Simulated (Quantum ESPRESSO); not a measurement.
# Ta2H (P1) in Quantum ESPRESSO: reference runs

Reference runs on Ta2H: the cell as given.

All numbers are computed with Quantum ESPRESSO 7.5; they aren't measurements. Logs are shortened: lines on timing, memory, paths and dates and some standing lists are left out, and cuts for length are marked.

## (1) The structure

The typed cell holds 3 atoms: a = 3.372 Å, b = 3.372 Å, c = 3.410 Å, α = 90.00°, β = 90.00°, γ = 90.00°.

The cell comes from a database or a generator and needn't be the stable form of this composition.

## (2) Single point, PBE

File pw.in:

```
&CONTROL
  calculation = 'scf'
  prefix = 'pwscf'
  outdir = './tmp'
  pseudo_dir = './pseudo'
  tprnfor = .true.
  tstress = .true.
  disk_io = 'nowf'
/
&SYSTEM
  ibrav = 0
  nat = 3
  ntyp = 2
  ecutwfc = 60
  ecutrho = 480
  nbnd = 21
  occupations = 'smearing'
  smearing = 'fd'
  degauss = 0.00367493
/
&ELECTRONS
  conv_thr = 6d-10
  electron_maxstep = 120
  mixing_beta = 0.5
/
ATOMIC_SPECIES
Ta   180.9479 Ta_pbe_v1.uspp.F.UPF
H      1.0080 H.pbe-rrkjus_psl.1.0.0.UPF
CELL_PARAMETERS angstrom
   3.3724355200    0.0000000000    0.0000000000
   0.0000000000    3.3724355200    0.0000000000
   0.0000000000    0.0000000000    3.4101116400
ATOMIC_POSITIONS crystal
Ta     0.5589197500    0.9913458100    0.6914890700
Ta     0.9906119200    0.4167495300    0.3044985600
H      0.9504683300    0.0919046500    0.0040123800
K_POINTS automatic
8 8 8 0 0 0
```

Potentials or basis: SSSP 1.3 efficiency PBE.

Command:

```
OMP_NUM_THREADS=1 pw.x -in pw.in > pw.out
```

pw.out:

```text
This program is part of the open-source Quantum ESPRESSO suite
     for quantum simulation of materials; please cite
[... 6 lines left out ...]
     --------------------
     sticks:   dense  smooth     PW     G-vecs:    dense   smooth      PW
     Sum        1565     777    241                46529    16447    2817

     Using Slab Decomposition

     bravais-lattice index     =            0
     lattice parameter (alat)  =       6.3730  a.u.
     unit-cell volume          =     261.7294 (a.u.)^3
     number of atoms/cell      =            3
     number of atomic types    =            2
     number of electrons       =        27.00
     number of Kohn-Sham states=           21
     kinetic-energy cutoff     =      60.0000  Ry
     charge density cutoff     =     480.0000  Ry
     scf convergence threshold =      6.0E-10
     mixing beta               =       0.5000
     number of iterations used =            8  plain     mixing
     Exchange-correlation= PBE
                           (   1   4   3   4   0   0   0)

     celldm(1)=   6.372980  celldm(2)=   0.000000  celldm(3)=   0.000000
     celldm(4)=   0.000000  celldm(5)=   0.000000  celldm(6)=   0.000000

     crystal axes: (cart. coord. in units of alat)
               a(1) = (   1.000000   0.000000   0.000000 )
               a(2) = (   0.000000   1.000000   0.000000 )
               a(3) = (   0.000000   0.000000   1.011172 )

     reciprocal axes: (cart. coord. in units 2 pi/alat)
               b(1) = (  1.000000  0.000000  0.000000 )
               b(2) = (  0.000000  1.000000  0.000000 )
               b(3) = (  0.000000  0.000000  0.988952 )

     PseudoPot. # 1 for Ta read from file:
     Ta_pbe_v1.uspp.F.UPF
     Pseudo is Ultrasoft + core correction, Zval = 13.0
     Generated by new atomic code, or converted to UPF format
     Using radial grid of  921 points,  7 beta functions with:
                l(1) =   0
                l(2) =   0
                l(3) =   1
                l(4) =   1
                l(5) =   2
                l(6) =   2
                l(7) =   3
     Q(r) pseudized with  6 coefficients,  rinner =    1.300   1.300   1.300
                                                       1.300   1.300   1.300
                                                       1.300

     PseudoPot. # 2 for H  read from file:
     H.pbe-rrkjus_psl.1.0.0.UPF
     Pseudo is Ultrasoft, Zval =  1.0
     Generated using "atomic" code by A. Dal Corso  v.5.1
     Using radial grid of  929 points,  2 beta functions with:
                l(1) =   0
                l(2) =   0
     Q(r) pseudized with 0 coefficients

     atomic species   valence    mass     pseudopotential
     Ta               13.00   180.94790     Ta( 1.00)
     H                 1.00     1.00800     H ( 1.00)

     No symmetry found

   Cartesian axes

     site n.     atom                  positions (alat units)
         1        Ta     tau(   1) = (   0.5589198   0.9913458   0.6992142  )
         2        Ta     tau(   2) = (   0.9906119   0.4167495   0.3079004  )
         3        H      tau(   3) = (   0.9504683   0.0919047   0.0040572  )

     number of k points=   260  Fermi-Dirac smearing, width (Ry)=  0.0037

     Number of k-points >= 100: set verbosity='high' to print them.

     Dense  grid:    46529 G-vectors     FFT dimensions: (  45,  45,  45)

     Smooth grid:    16447 G-vectors     FFT dimensions: (  32,  32,  32)

     Initial potential from superposition of free atoms

     starting charge      26.9978, renormalised to      27.0000

     negative rho (up, down):  1.872E-01 0.000E+00
     Starting wfcs are   27 randomized atomic wfcs

     Self-consistent Calculation

     iteration #  1     ecut=    60.00 Ry     beta= 0.50
     Davidson diagonalization with overlap
     ethr =  1.00E-02,  avg # of iterations =  2.6

     Threshold (ethr) on eigenvalues was too large:
     Diagonalizing with lowered threshold

     Davidson diagonalization with overlap
     ethr =  5.83E-04,  avg # of iterations =  1.1

     negative rho (up, down):  1.919E-01 0.000E+00

     total energy              =    -284.75281641 Ry
     estimated scf accuracy    <       0.16147951 Ry

     iteration #  2     ecut=    60.00 Ry     beta= 0.50
     Davidson diagonalization with overlap
     ethr =  5.98E-04,  avg # of iterations =  2.0

     negative rho (up, down):  1.945E-01 0.000E+00

     total energy              =    -284.76800051 Ry
     estimated scf accuracy    <       0.02584813 Ry

     iteration #  3     ecut=    60.00 Ry     beta= 0.50
     Davidson diagonalization with overlap
     ethr =  9.57E-05,  avg # of iterations =  2.4

     negative rho (up, down):  1.958E-01 0.000E+00

     total energy              =    -284.77198231 Ry
     estimated scf accuracy    <       0.02315933 Ry

     iteration #  4     ecut=    60.00 Ry     beta= 0.50
     Davidson diagonalization with overlap
     ethr =  8.58E-05,  avg # of iterations =  1.3

     negative rho (up, down):  1.971E-01 0.000E+00

     total energy              =    -284.77582353 Ry
     estimated scf accuracy    <       0.00058375 Ry

     iteration #  5     ecut=    60.00 Ry     beta= 0.50
     Davidson diagonalization with overlap
     ethr =  2.16E-06,  avg # of iterations =  3.8

     negative rho (up, down):  1.976E-01 0.000E+00

     total energy              =    -284.77588677 Ry
     estimated scf accuracy    <       0.00003682 Ry

     iteration #  6     ecut=    60.00 Ry     beta= 0.50
     Davidson diagonalization with overlap
     ethr =  1.36E-07,  avg # of iterations =  1.0

     negative rho (up, down):  1.977E-01 0.000E+00

     total energy              =    -284.77588822 Ry
     estimated scf accuracy    <       0.00000152 Ry

     iteration #  7     ecut=    60.00 Ry     beta= 0.50
     Davidson diagonalization with overlap
     ethr =  5.62E-09,  avg # of iterations =  1.3

     negative rho (up, down):  1.977E-01 0.000E+00

     total energy              =    -284.77588833 Ry
     estimated scf accuracy    <       0.00000006 Ry

     iteration #  8     ecut=    60.00 Ry     beta= 0.50
     Davidson diagonalization with overlap
     ethr =  2.27E-10,  avg # of iterations =  2.0

     negative rho (up, down):  1.977E-01 0.000E+00

     total energy              =    -284.77588834 Ry
     estimated scf accuracy    <          4.9E-09 Ry

     iteration #  9     ecut=    60.00 Ry     beta= 0.50
     Davidson diagonalization with overlap
     ethr =  1.80E-11,  avg # of iterations =  1.6

     negative rho (up, down):  1.977E-01 0.000E+00

     End of self-consistent calculation

     Number of k-points >= 100: set verbosity='high' to print the bands.

     the Fermi energy is    17.5771 ev

!    total energy              =    -284.77588834 Ry
     estimated scf accuracy    <          2.5E-10 Ry
     smearing contrib. (-TS)   =      -0.00132954 Ry
     internal energy E=F+TS    =    -284.77455881 Ry

     The total energy is F=E-TS. E is the sum of the following terms:
     one-electron contribution =     -39.12438710 Ry
     hartree contribution      =      32.40063232 Ry
     xc contribution           =     -85.49180577 Ry
     ewald contribution        =    -192.55899826 Ry

     convergence has been achieved in   9 iterations

     negative rho (up, down):  1.977E-01 0.000E+00

     Forces acting on atoms (cartesian axes, Ry/au):

     atom    1 type  1   force =    -0.15284762   -0.12146201    0.12751611
     atom    2 type  1   force =     0.12670450    0.28570409   -0.00031848
     atom    3 type  2   force =     0.02614313   -0.16424209   -0.12719762

     Total force =     0.442600     Total SCF correction =     0.000018

     Computing stress (Cartesian axis) and pressure

     negative rho (up, down):  1.977E-01 0.000E+00
          total   stress  (Ry/bohr**3)                   (kbar)     P=      274.23
   0.00124098   0.00050891  -0.00015438          182.55       74.86      -22.71
   0.00050891   0.00217087   0.00070475           74.86      319.35      103.67
  -0.00015438   0.00070475   0.00218061          -22.71      103.67      320.78

=------------------------------------------------------------------------------=
   JOB DONE.
=------------------------------------------------------------------------------=
```

Run time: 81 s. Hardware: 1 thread of Intel Xeon 6975P-C (Granite Rapids), shared host; peak memory 0.5 GiB.

Results:

```yaml
Free_energy: -3874.5733 eV
Pressure: 27.4 GPa
Largest_force: 8.036 eV/Å
Band_gap_on_the_k_mesh: none (metal or under the smearing width)
```

Forces in eV/Å, atoms in the order of the input:
```
Ta  -3.930 -3.123  3.279
Ta   3.258  7.346 -0.008
H    0.672 -4.223 -3.270
```

Caveat: so large a pressure means that the cell lies far from this level's equilibrium, or that cutoff or potentials fall short; forces of over 1 eV/Å show positions far from the minimum, so gaps and moduli don't describe the material at rest. Spin-orbit coupling is left out, which matters for the levels of Ta.
